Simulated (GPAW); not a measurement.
Wanted: an ASE script for a GPAW 26.7.0 run.

* Task: relaxation of cell and atoms
* Functional: PBEint
* Potentials or basis: PAW data sets generated in the run's folder for this functional
* Cutoff: 800 eV
* Basis: pw
* k mesh: 7 × 7 × 4
* Occupations: fermi-dirac, width 0.05 eV
* Spin: no spin polarisation
* Maxiter: 150
* Optimizer: BFGS
* Fmax: 0.02 eV/Å
* Max steps: 40
* Convergence: density=1e-06 energy=1e-06 eigenstates=1e-10

The structure of SiC (Moissanite) lies in SiC.cif:

```cif
data_SiC
_cell_length_a 3.07600000
_cell_length_b 3.07600000
_cell_length_c 5.04800000
_cell_angle_alpha 90.00000000
_cell_angle_beta 90.00000000
_cell_angle_gamma 120.00000000
_space_group_name_H-M_alt 'P1'
_space_group_name_Hall 'P 1'
_space_group_IT_number 1
loop_
_space_group_symop_operation_xyz
'x,y,z'
loop_
_atom_site_label
_atom_site_type_symbol
_atom_site_symmetry_multiplicity
_atom_site_Wyckoff_symbol
_atom_site_fract_x
_atom_site_fract_y
_atom_site_fract_z
_atom_site_occupancy
Si1 Si 1 a 0.6666666667 0.3333333333 0.5000000000 1
Si2 Si 1 a 0.3333333333 0.6666666667 0.0000000000 1
C1 C 1 a 0.6666666667 0.3333333333 0.8850000000 1
C2 C 1 a 0.3333333333 0.6666666667 0.3850000000 1
```

The input as run:

run.py

```python
from ase.filters import FrechetCellFilter
from ase.io import read, write
from ase.optimize import BFGS
from gpaw import GPAW, PW, setup_paths

setup_paths.insert(0, '.')

atoms = read('SiC.cif')

calc = GPAW(mode=PW(800),
            xc='GGA_X_PBEINT+GGA_C_PBEINT',
            kpts={'size': (7, 7, 4), 'gamma': True},
            occupations={'name': 'fermi-dirac', 'width': 0.05},
            nbands=18,
            convergence={'density': 1e-06, 'energy': 1e-06, 'eigenstates': 1e-10},
            maxiter=150,
            txt='gpaw.txt')
atoms.calc = calc
opt = BFGS(FrechetCellFilter(atoms), trajectory='relax.traj', logfile='-')
done = opt.run(fmax=0.02, steps=40)
calc.write('gs.gpw')
write('result.traj', atoms)
print('Converged:', done)
print('Cell:', atoms.cell.cellpar().round(4))
print('Volume:', round(atoms.get_volume(), 4))
print(atoms.get_scaled_positions().round(5))
```

Potentials or basis: PAW data sets generated in the run's folder for this functional, pw.

Command:

```bash
$ gpaw-setup -f GGA_X_PBEINT+GGA_C_PBEINT C Si
$ OMP_NUM_THREADS=1 python run.py
```

Results of the run:

| Item | Value |
| --- | --- |
| Relaxed volume | 10.47 Å³/atom |
| Relaxed cell | a = 3.089 Å, b = 3.089 Å, c = 5.066 Å, α = 90.00°, β = 90.00°, γ = 120.00° |
| Space group after relaxing (to 0.05 Å) | P6_3mc (No. 186) |
| Energy gained by relaxing | 10.5 meV/atom |
| Ionic steps | 6 |
| Pressure after relaxing | 0.1 GPa |
| Largest force after relaxing | 0.019 eV/Å |
| Band gap on the k mesh | 2.45 eV, indirect (least direct gap 3.88 eV) |

Caveat: the real-space grid changes only in steps as the cell moves; an odd mesh through Γ misses points on the zone boundary, where band edges often lie.

It took 65 s on 1 thread of Intel(R) Xeon(R) 6975P-C (Granite Rapids), with other jobs on the host, peak memory 0.26 GiB.
